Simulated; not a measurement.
**SiO2 with phosphorus replacing Si: Gradients around a point defect**

Defect: phosphorus replacing Si, cell charge +1, 54 atoms; a supercell of SiO2 (quartz type, P3_221) built from a refined structure from the COD, with the ions relaxed around the defect (PBE).

```yaml
crystal:
  lattice:
    - [7.37454, 4.25769, 0.00000]
    - [-7.37454, 4.25769, 0.00000]
    - [0.00000, 0.00000, 10.81680]
  atoms:
    - { symbol: P, position: [0.15838, 0.84162, 0.33333] }
    - { symbol: Si, position: [0.15453, 0.84547, 0.83333] }
    - { symbol: Si, position: [0.48780, 0.51220, 0.33333] }
    - { symbol: Si, position: [0.49013, 0.50987, 0.83333] }
    - { symbol: Si, position: [0.82222, 0.17778, 0.33333] }
    - { symbol: Si, position: [0.82016, 0.17984, 0.83333] }
    - { symbol: Si, position: [0.15487, 0.31114, 0.16458] }
    - { symbol: Si, position: [0.15401, 0.31056, 0.66622] }
    - { symbol: Si, position: [0.49247, 0.97954, 0.16655] }
    - { symbol: Si, position: [0.48734, 0.97574, 0.66874] }
    - { symbol: Si, position: [0.82519, 0.64555, 0.16501] }
    - { symbol: Si, position: [0.82224, 0.64631, 0.66750] }
    - { symbol: Si, position: [0.35369, 0.17776, 0.99917] }
    - { symbol: Si, position: [0.35445, 0.17481, 0.50166] }
    - { symbol: Si, position: [0.68944, 0.84599, 0.00045] }
    - { symbol: Si, position: [0.68886, 0.84513, 0.50208] }
    - { symbol: Si, position: [0.02426, 0.51266, 0.99792] }
    - { symbol: Si, position: [0.02046, 0.50753, 0.50011] }
    - { symbol: O, position: [0.22384, 0.03103, 0.38870] }
    - { symbol: O, position: [0.22799, 0.04794, 0.88785] }
    - { symbol: O, position: [0.55762, 0.71032, 0.39368] }
    - { symbol: O, position: [0.56451, 0.71110, 0.89092] }
    - { symbol: O, position: [0.89490, 0.38073, 0.38851] }
    - { symbol: O, position: [0.89286, 0.38182, 0.88907] }
    - { symbol: O, position: [0.28644, 0.84753, 0.22990] }
    - { symbol: O, position: [0.28424, 0.84703, 0.72203] }
    - { symbol: O, position: [0.63057, 0.52299, 0.22875] }
    - { symbol: O, position: [0.62066, 0.51366, 0.72176] }
    - { symbol: O, position: [0.95434, 0.18306, 0.22321] }
    - { symbol: O, position: [0.95206, 0.18518, 0.72216] }
    - { symbol: O, position: [0.47788, 0.10050, 0.05793] }
    - { symbol: O, position: [0.48059, 0.09986, 0.55549] }
    - { symbol: O, position: [0.82327, 0.78125, 0.06163] }
    - { symbol: O, position: [0.81976, 0.77345, 0.55588] }
    - { symbol: O, position: [0.15092, 0.43748, 0.05358] }
    - { symbol: O, position: [0.15456, 0.44258, 0.55549] }
    - { symbol: O, position: [0.22655, 0.18024, 0.11078] }
    - { symbol: O, position: [0.21875, 0.17673, 0.60504] }
    - { symbol: O, position: [0.55742, 0.84544, 0.11118] }
    - { symbol: O, position: [0.56252, 0.84908, 0.61309] }
    - { symbol: O, position: [0.90014, 0.51941, 0.11118] }
    - { symbol: O, position: [0.89950, 0.52212, 0.60874] }
    - { symbol: O, position: [0.28968, 0.44238, 0.27298] }
    - { symbol: O, position: [0.28890, 0.43549, 0.77575] }
    - { symbol: O, position: [0.61927, 0.10510, 0.27816] }
    - { symbol: O, position: [0.61818, 0.10714, 0.77760] }
    - { symbol: O, position: [0.96897, 0.77616, 0.27797] }
    - { symbol: O, position: [0.95206, 0.77201, 0.77882] }
    - { symbol: O, position: [0.47701, 0.36943, 0.43792] }
    - { symbol: O, position: [0.48634, 0.37934, 0.94490] }
    - { symbol: O, position: [0.81694, 0.04566, 0.44345] }
    - { symbol: O, position: [0.81482, 0.04794, 0.94450] }
    - { symbol: O, position: [0.15247, 0.71356, 0.43676] }
    - { symbol: O, position: [0.15297, 0.71576, 0.94464] }
```

Atom numbers follow the list; atoms alike are taken as one site, whose name carries the number of the first.

The defect sits at fractional position (0.1584, 0.8416, 0.3333).

All values are calculated (DFT, PBE, plane waves and PAW (field gradients read without the response of the frozen cores, which leaves them typically 4 to 6 % off), scalar-relativistic, 420 eV cutoff, Γ-centred 3×3×2 k-points, Fermi–Dirac smearing 0.01 eV, cell charge +1), not measured.

V_zz is the principal component of the electric field gradient with the largest magnitude, η = (V_xx − V_yy)/V_zz and C_Q = eQV_zz/h.

Moments used: Q(17O) = -25.58 mb. A dash for C_Q marks nuclei without such a moment.

**Question.** What gradients do the nuclei at and around the defect feel?

**Answer.** The run is not spin-polarised.

| site | atoms alike | distance (Å) | V_zz (10²¹ V/m²) | η | C_Q (MHz) |
| --- | --- | --- | --- | --- | --- |
| P | 1 | 0.00 | 0.97 | 0.73 | – |
| O19 | 2 | 1.54 | 13.20 | 0.18 | -8.16 |
| O25 | 2 | 1.55 | 13.16 | 0.22 | -8.14 |
| Si9 | 2 | 3.06 | 3.14 | 0.12 | – |
| Si11 | 2 | 3.07 | 3.36 | 0.34 | – |
| O23 | 2 | 3.46 | 9.58 | 0.29 | -5.93 |
| O32 | 2 | 3.48 | 9.60 | 0.22 | -5.94 |
| O34 | 2 | 3.57 | 9.38 | 0.30 | -5.80 |
| O31 | 2 | 3.89 | 9.86 | 0.24 | -6.10 |
| O33 | 2 | 3.95 | 9.90 | 0.19 | -6.12 |
| O27 | 2 | 4.08 | 10.02 | 0.22 | -6.19 |
| O21 | 2 | 4.13 | 9.67 | 0.25 | -5.98 |
| O22 | 2 | 6.32 | 9.89 | 0.23 | -6.12 |
| Si4 | 1 | 7.29 | 0.84 | 0.34 | – |

The nearest sites are listed, then the nearest (where missing) and the farthest of each element: 14 of 30 sites, with |V_zz| up to 9.82 on the others.

In the pure host the sites of O and Si aren't cubic and carry a gradient already, which isn't given here, so their values aren't the defect's effect alone.

The impurity has 4 O at 1.54–1.55 Å.

The defect repeats with the cell of 54 atoms, so it feels its images. O22 and Si4 lie about as near to a second image as to the first, so V_zz and η there (zeros too) aren't those beside a lone defect. The relaxation keeps the site symmetry 2 of the start, so the impurity can move only along its axis; a start off the site could end lower. A uniform background compensates the cell's charge.

The relaxation (10 steps) took 83 s of wall time (5.1 min of CPU time) and 3.3 GiB at its peak, on 4 threads of AMD EPYC 9R45 96-Core Processor (Zen 5) (x86_64; 16 cores open to the job, memory cap 8.0 GiB, no GPU), a shared host with a load of 0.3 a core.
